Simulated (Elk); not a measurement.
Files that Elk wrote for TbTe, in atomic units. Computed with DFT, PBE, all-electron APW+lo, Dirac cores, scalar-relativistic bands in Elk 11.2.3 with local patches.

```xyz
2
Lattice="0.0000 3.0550 3.0550 3.0550 0.0000 3.0550 3.0550 3.0550 0.0000" Properties=species:S:1:pos:R:3 pbc="T T T"
Tb    0.0000    0.0000    0.0000
Te    3.0550    3.0550    3.0550
```

The geometry is COD entry 1539731, unchecked; take it as a test cell.

Sampling and basis: a Γ-centred 8×8×8 k mesh, Fermi–Dirac smearing of 0.0816 eV, R·Kmax = 8 on the mean sphere radius, lmax = 10, spin-polarised from start moments Tb1 up, ending with a cell moment of 5.53 μB; no run of a second program bears this one out, and levels, gaps and moments can depend on Elk's basis and start.

Semilocal functionals without a Hubbard term describe localised f shells poorly; where the shell is localised, the real material differs.

LSJ.OUT

```
Expectation values are computed only over the muffin-tin
Species : 1 (Tb)
 atom : 1
  L :   0.5600866155E-16 -0.7718401057E-16 -0.1110358550E-15
  S :    0.000000000       0.000000000       2.785496711    
  J :   0.5600866155E-16 -0.7718401057E-16   2.785496711    
Species : 2 (Te)
 atom : 1
  L :   0.2405709965E-16 -0.6673342405E-16 -0.1776822708E-14
  S :    0.000000000       0.000000000     -0.1582303114E-01
  J :   0.2405709965E-16 -0.6673342405E-16 -0.1582303114E-01
```

LINENGY.OUT

```
Species : 1 (Tb), atom : 1
 APW functions :
  l = 0, energy derivative = 0 :   0.1500000000    
  l = 1, energy derivative = 0 :   0.1500000000    
  l = 2, energy derivative = 0 :   0.1500000000    
  l = 3, energy derivative = 0 :   0.1500000000    
  l = 4, energy derivative = 0 :   0.1500000000    
  l = 5, energy derivative = 0 :   0.1500000000    
  l = 6, energy derivative = 0 :   0.1500000000    
  l = 7, energy derivative = 0 :   0.1500000000    
  l = 8, energy derivative = 0 :   0.1500000000    
  l = 9, energy derivative = 0 :   0.1500000000    
  l = 10, energy derivative = 0 :   0.1500000000    
 local-orbital functions :
  l.o. = 1, l = 0, energy derivative = 0 :   0.1500000000    
  l.o. = 1, l = 0, energy derivative = 1 :   0.1500000000    
  l.o. = 2, l = 1, energy derivative = 0 :   0.1500000000    
  l.o. = 2, l = 1, energy derivative = 1 :   0.1500000000    
  l.o. = 3, l = 2, energy derivative = 0 :   0.1500000000    
  l.o. = 3, l = 2, energy derivative = 1 :   0.1500000000    
  l.o. = 4, l = 3, energy derivative = 0 :   0.1500000000    
  l.o. = 4, l = 3, energy derivative = 1 :   0.1500000000    
  l.o. = 5, l = 3, energy derivative = 0 :   0.1500000000    
  l.o. = 5, l = 3, energy derivative = 0 :   0.2415864480    
  l.o. = 6, l = 0, energy derivative = 0 :   0.1500000000    
  l.o. = 6, l = 0, energy derivative = 0 :   -1.346648748    
  l.o. = 7, l = 1, energy derivative = 0 :   0.1500000000    
  l.o. = 7, l = 1, energy derivative = 0 :  -0.4917229858    
  l.o. = 8, l = 3, energy derivative = 0 :   0.1500000000    
  l.o. = 8, l = 3, energy derivative = 1 :   0.1500000000    
  l.o. = 8, l = 3, energy derivative = 2 :   0.1500000000    
Species : 2 (Te), atom : 1
 APW functions :
  l = 0, energy derivative = 0 :   0.1500000000    
  l = 1, energy derivative = 0 :   0.1500000000    
  l = 2, energy derivative = 0 :   0.1500000000    
  l = 3, energy derivative = 0 :   0.1500000000    
  l = 4, energy derivative = 0 :   0.1500000000    
  l = 5, energy derivative = 0 :   0.1500000000    
  l = 6, energy derivative = 0 :   0.1500000000    
  l = 7, energy derivative = 0 :   0.1500000000    
  l = 8, energy derivative = 0 :   0.1500000000    
  l = 9, energy derivative = 0 :   0.1500000000    
  l = 10, energy derivative = 0 :   0.1500000000    
 local-orbital functions :
  l.o. = 1, l = 0, energy derivative = 0 :   0.1500000000    
  l.o. = 1, l = 0, energy derivative = 1 :   0.1500000000    
  l.o. = 2, l = 1, energy derivative = 0 :   0.1500000000    
  l.o. = 2, l = 1, energy derivative = 1 :   0.1500000000    
  l.o. = 3, l = 2, energy derivative = 0 :   0.1500000000    
  l.o. = 3, l = 2, energy derivative = 1 :   0.1500000000    
  l.o. = 4, l = 2, energy derivative = 0 :   0.1500000000    
  l.o. = 4, l = 2, energy derivative = 0 :   -1.068897459    
  l.o. = 5, l = 0, energy derivative = 0 :   0.1500000000    
  l.o. = 5, l = 0, energy derivative = 0 :   0.6572816568E-01
```

EVALCORE.OUT

```
Species :    1 (Tb), atom :    1
 n =  1, l =  0, k =  1 :   -1903.513038    
 n =  2, l =  0, k =  1 :   -315.1070619    
 n =  2, l =  1, k =  1 :   -299.4021149    
 n =  2, l =  1, k =  2 :   -271.9646132    
 n =  3, l =  0, k =  1 :   -69.65226577    
 n =  3, l =  1, k =  1 :   -62.82981827    
 n =  3, l =  1, k =  2 :   -57.16573701    
 n =  3, l =  2, k =  2 :   -45.42421679    
 n =  3, l =  2, k =  3 :   -44.18873887    
 n =  4, l =  0, k =  1 :   -13.53667764    
 n =  4, l =  1, k =  1 :   -10.86322439    
 n =  4, l =  1, k =  2 :   -9.599479622    
 n =  4, l =  2, k =  2 :   -5.198689304    
 n =  4, l =  2, k =  3 :   -4.969887429    
Species :    2 (Te), atom :    1
 n =  1, l =  0, k =  1 :   -1161.075338    
 n =  2, l =  0, k =  1 :   -177.6033767    
 n =  2, l =  1, k =  1 :   -166.3659212    
 n =  2, l =  1, k =  2 :   -156.2784422    
 n =  3, l =  0, k =  1 :   -34.97505264    
 n =  3, l =  1, k =  1 :   -30.35614074    
 n =  3, l =  1, k =  2 :   -28.47596351    
 n =  3, l =  2, k =  2 :   -20.33199200    
 n =  3, l =  2, k =  3 :   -19.93884380    
 n =  4, l =  0, k =  1 :   -5.574441122    
 n =  4, l =  1, k =  1 :   -3.987543664    
 n =  4, l =  1, k =  2 :   -3.630811146
```

The reference level, the Fermi level, lies at 0.30846 Ha. How far below it, in eV, is the 2p1/2 level of the first atom?

8155.5 eV.

Timing: the Elk run behind this (2 atoms in its input) took 5.7 min of wall time on one thread (processor not recorded).
